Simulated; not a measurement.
CaGa$_{2}$: what changed settings do

The reference input for the program (plane-wave DFT with PAW):

```yaml
crystal:
  lattice:
    - [4.2388581123, 0.0, 0.0]
    - [-2.1194290561, 3.6709588083, 0.0]
    - [0.0, 0.0, 4.41640909]
  atoms:
    - { symbol: Ca, position: [0.0, 0.0, 0.0] }
    - { symbol: Ga, position: [0.33333333, 0.66666667, 0.5] }
    - { symbol: Ga, position: [0.66666667, 0.33333333, 0.5] }
basis:
  ecutwfc: 420
kpoints:
  mp_grid: { grid: [6, 6, 4] }
hamiltonian:
  xc: pbe
scf:
  occupations: { method: gaussian, width: 0.1 }
output:
  forces: true
  stress: true
  eigenvalues: true
```

Command:

```bash
dft run input.yaml --threads 1 --pin off --max-ram 1331MiB --backend cpu --events-out ev --progress --plain --runs-dir out
```

The run converges in 8 SCF iterations on 21 irreducible k-points: pressure 1.41 GPa, no gap.

The inputs are trials, many of them unsound on purpose. Their numbers show the effect of the settings and aren't properties of the material. Each trial's input is given as a difference from the reference's; energies are extrapolated to zero smearing where there is one, and pressure is positive in compression. Charged cells sit in a uniform background, and their pressures hang on that convention.

Trial 1:

```diff
+magnetization:
+  spin_polarized: true
+  initial_magnetization: 3.0
+  spin_locking: { lock_magnetization: hard }
```

How does this run end?

The run converges in 10 SCF iterations on 21 irreducible k-points: energy 877 meV per atom above the reference, pressure 6.57 GPa, no gap, cell moment 3.00 μB. It warns that the SCF threshold is loose for the stress.

Trial 2:

```diff
 crystal:
   atoms:
-    - { symbol: Ca, position: [0.0, 0.0, 0.0] }
+    - { symbol: Ca, position: [0.0, 0.0, 0.0], spin: 0.1 }
 kpoints:
-  mp_grid: { grid: [6, 6, 4] }
+  mp_grid: { grid: [3, 3, 2], shift: [0.74, 0.15, 0.95] }
 scf:
+  lower_state_search: "off"
+  max_iter: 40
 output:
+  populations: true
+magnetization:
+  spin_polarized: true
```

What does the program give?

The run converges in 12 SCF iterations on 18 irreducible k-points: energy 76.0 meV per atom above the reference, pressure 1.08 GPa, largest force 0.220 eV/Å, no gap, cell moment 0.00 μB. It warns that the starting moments were lost; that the mesh lowers the symmetry.

Trial 3:

```diff
 kpoints:
-  mp_grid: { grid: [6, 6, 4] }
+  mp_grid: { grid: [5, 3, 3] }
 scf:
-  occupations: { method: gaussian, width: 0.1 }
+  occupations: { method: fermi_dirac, width: "600 K" }
```

What does the program give?

The run converges in 6 SCF iterations on 16 irreducible k-points: energy 48.2 meV per atom above the reference, pressure 1.00 GPa, largest force 0.093 eV/Å, no gap. It warns that the mesh lowers the symmetry.

Trial 4 (volume scaled):

```diff
 crystal:
   lattice:
-    - [4.2388581123, 0.0, 0.0]
-    - [-2.1194290561, 3.6709588083, 0.0]
-    - [0.0, 0.0, 4.41640909]
+    - [3.9963503296, 0.0, 0.0]
+    - [-1.9981751648, 3.4609409078, 0.0]
+    - [0.0, 0.0, 4.1637435023]
 kpoints:
-  mp_grid: { grid: [6, 6, 4] }
+  mp_grid: { grid: [3, 3, 1], shift: [0.5, 0.5, 0.5] }
 hamiltonian:
-  xc: pbe
+  xc: pw92
+  hubbard:
+    sites: [{ species: Ga, l: d, u: 7.0, j: 0.36 }]
+    projectors: atomic
 scf:
+  max_iter: 300
```

How does this run end?

The run converges in 8 SCF iterations on 4 irreducible k-points: pressure 8.34 GPa, largest force 0.800 eV/Å, no gap. It warns that the count of filled bands differs between k-points; that the mesh lowers the symmetry. Under a U the state reached may not be the lowest.

Trial 5:

```diff
 basis:
-  ecutwfc: 420
+  ecutwfc: 190
+  xc_grid: 1
 kpoints:
-  mp_grid: { grid: [6, 6, 4] }
+  mp_grid: { grid: [3, 3, 2] }
 hamiltonian:
-  xc: pbe
+  xc: lda
+  dispersion: d3bjatm
 scf:
+  max_iter: 80
+  convergence: { dr2_threshold: "1e-5 eV" }
 output:
-  eigenvalues: true
+  eigenvalues: false
```

What happens?

The run converges in 7 SCF iterations on 6 irreducible k-points: pressure -6.52 GPa (unreliable at so low a cutoff). It warns that the cutoff lies under the recommended one, 420 eV for these potentials; that the dispersion damping is borrowed from another functional; that the SCF threshold is loose for the forces; that the SCF threshold is loose for the stress.

Trial 6 (volume scaled):

```diff
 crystal:
   lattice:
-    - [4.2388581123, 0.0, 0.0]
-    - [-2.1194290561, 3.6709588083, 0.0]
-    - [0.0, 0.0, 4.41640909]
+    - [3.9019384446, 0.0, 0.0]
+    - [-1.9509692223, 3.3791778171, 0.0]
+    - [0.0, 0.0, 4.0653770329]
 scf:
-  occupations: { method: gaussian, width: 0.1 }
+  occupations: { method: tetrahedron }
+  max_iter: 80
+  convergence: { dr2_threshold: "1e-7 eV" }
```

How does this run end?

The run converges in 7 SCF iterations on 21 irreducible k-points: energy 337 meV per atom above the reference, pressure 24.85 GPa, no gap. It warns that the printed bands weren't solved further after the SCF; that the SCF threshold is loose for the stress; that forces and stress under tetrahedra may miss the energy's slope.

Trial 7 (left-handed cell):

```diff
 crystal:
   lattice:
-    - [4.2388581123, 0.0, 0.0]
-    - [-2.1194290561, 3.6709588083, 0.0]
-    - [0.0, 0.0, 4.41640909]
+    - [-2.1194290561, 3.6709588083, 0.0]
+    - [4.2388581123, 0.0, 0.0]
+    - [0.0, 0.0, 4.41640909]
   atoms:
-    - { symbol: Ca, position: [0.0, 0.0, 0.0] }
+    - { symbol: Ca, position: [0.0, 0.0, 0.0], spin: -0.8 }
+    - { symbol: Ga, position: [0.6666666667, 0.3333333333, 0.5] }
-    - { symbol: Ga, position: [0.6666666667, 0.3333333333, 0.5] }
-basis:
-  ecutwfc: 420
+basis: {}
 kpoints:
-  mp_grid: { grid: [6, 6, 4] }
+  mp_grid: { grid: [3, 3, 4] }
 scf:
+  lower_state_search: "off"
+  n_extra_bands: 1
+  max_iter: 300
 output:
-  eigenvalues: true
+  eigenvalues: false
+  populations: true
+magnetization:
+  spin_polarized: true
```

What happens?

The run converges in 15 SCF iterations on 9 irreducible k-points: energy 120 meV per atom above the reference, pressure 0.61 GPa, cell moment 0.00 μB. It warns that the bands leave little room for a larger moment; that the starting moments were lost.

Trial 8 (volume scaled):

```diff
 crystal:
   lattice:
-    - [4.2388581123, 0.0, 0.0]
-    - [-2.1194290561, 3.6709588083, 0.0]
-    - [0.0, 0.0, 4.41640909]
+    - [4.4538427144, 0.0, 0.0]
+    - [-2.2269213572, 3.8571409352, 0.0]
+    - [0.0, 0.0, 4.640398647]
+total_charge: -0.5
 scf:
+  mixing: { algorithm: msr1, ndim: 20, preconditioner: kerker }
+  initial_density: { chi_scale: 0, normalization: atom }
+  max_iter: 81
```

How does this run end?

The run converges in 9 SCF iterations on 21 irreducible k-points: pressure -8.64 GPa (with the neutralising background of the charged cell), no gap.

Trial 9:

```diff
 kpoints:
-  mp_grid: { grid: [6, 6, 4] }
+  mp_grid: { grid: [6, 5, 2] }
 scf:
-  occupations: { method: gaussian, width: 0.1 }
+  occupations: { method: cold }
+  convergence: { dr2_threshold: -1.0e-06 }
+  max_iter: 65
```

What does the program give?

The program refuses the input:

```text
Error: invalid value for `scf.convergence.dr2_threshold`: must be finite and > 0; got -0.000001 eV
```

Next try, with these keys changed back:

```diff
 scf:
-  convergence: { dr2_threshold: -1.0e-06 }
```

The run converges in 7 SCF iterations on 32 irreducible k-points: energy 36.7 meV per atom above the reference, pressure 1.35 GPa, largest force 0.090 eV/Å, no gap. It warns that the mesh lowers the symmetry.

Trial 10:

```diff
 kpoints:
-  mp_grid: { grid: [6, 6, 4] }
+  mp_grid: { grid: [4, 7, 5] }
```

What happens?

The run converges in 7 SCF iterations on 45 irreducible k-points: energy 2.65 meV per atom below the reference, pressure 1.20 GPa, largest force 0.073 eV/Å, no gap. It warns that the mesh lowers the symmetry.

Trial 11:

```diff
 kpoints:
-  mp_grid: { grid: [6, 6, 4] }
+  mp_grid: { grid: [3, 3, 4], shift: [0, 0, 0.5] }
```

What happens?

The run converges in 6 SCF iterations on 6 irreducible k-points: energy 127 meV per atom above the reference, pressure 0.76 GPa, no gap.

Trial 12:

```diff
 kpoints:
+  band_path: { path: [VBM, CBM], npoints: 5 }
```

What does the program give?

The run converges in 8 SCF iterations on 21 irreducible k-points: the reference's energy to 0.01 meV per atom, pressure 1.41 GPa, no gap.

Wall time of the runs with 3 atoms in the input, where recorded: LDA+D3(BJ)+ATM single point, 1.4 s; LDA+U single point, 1.7 s; PBE single point (11 runs), 1.8 to 12 s each. They ran on one thread (processor not recorded). Each time covers all that its run computed. The program was a development build.
